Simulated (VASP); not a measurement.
The system is EuO.

```xyz
2
Lattice="0.0000 2.5720 2.5720 2.5720 0.0000 2.5720 2.5720 2.5720 0.0000" Properties=species:S:1:pos:R:3 pbc="T T T"
Eu    0.0000    0.0000    0.0000
O     2.5720    2.5720    2.5720
```

```yaml
Program: VASP 6.6.1
Task: single point
Functional: PBE
Potentials_or_basis: VASP PAW PBE potentials, release 64 (Eu, O)
Cutoff: 520 eV
k_mesh: 9 × 9 × 9
Occupations: fermi-dirac, width 0.05 eV
Spin: collinear spin, ferromagnetic start
Starting_moments: "[7.0, 0.0] μB"
```

On this cell: pressure -4.5 GPa; largest force zero by symmetry; net moment 6.97 μB per cell; site moments Eu +6.59; O -0.10 μB; band gap on the k mesh none (metal or under the smearing width).

The same run follows on a disturbed copy (atoms moved at random, drawn with an rms of 0.05 Å):

```xyz
2
Lattice="0.0000 2.5720 2.5720 2.5720 0.0000 2.5720 2.5720 2.5720 0.0000" Properties=species:S:1:pos:R:3 pbc="T T T"
Eu    0.0314    0.0132    0.0261
O     2.5804    2.5645    2.4984
```

Q: What changes?

A: The energy (extrapolated to zero smearing) moves by +5.1 meV/atom; pressure -4.0 GPa; largest force 0.206 eV/Å; net moment 6.98 μB per cell; site moments Eu +6.59; O -0.10 μB; band gap on the k mesh none (metal or under the smearing width).

Forces on the atoms (eV/Å):
```
Eu  -0.043 -0.038 -0.198
O    0.043  0.038  0.198
```

Stress tensor (GPa, compression positive):
```
-4.32  0.00  0.01
 0.00 -4.33  0.01
 0.01  0.01 -3.51
```

Caveats: spin-orbit coupling is left out, which moves the levels of the heavy elements; a cell with one magnetic atom can't hold antiferromagnetic order, which such compounds often take; without U or exact exchange the f levels are misplaced, which can close gaps and shift moments and volumes.

Of two timed runs behind this (PBE single point; inputs of 2 atoms), the shorter took 42 s of wall time and the longer 8.1 min, on one MPI rank of AMD EPYC 9R45 (Zen 5). Launch command: `mpirun -np 1 vasp_std > vasp.out`. The hosts were shared with other jobs.
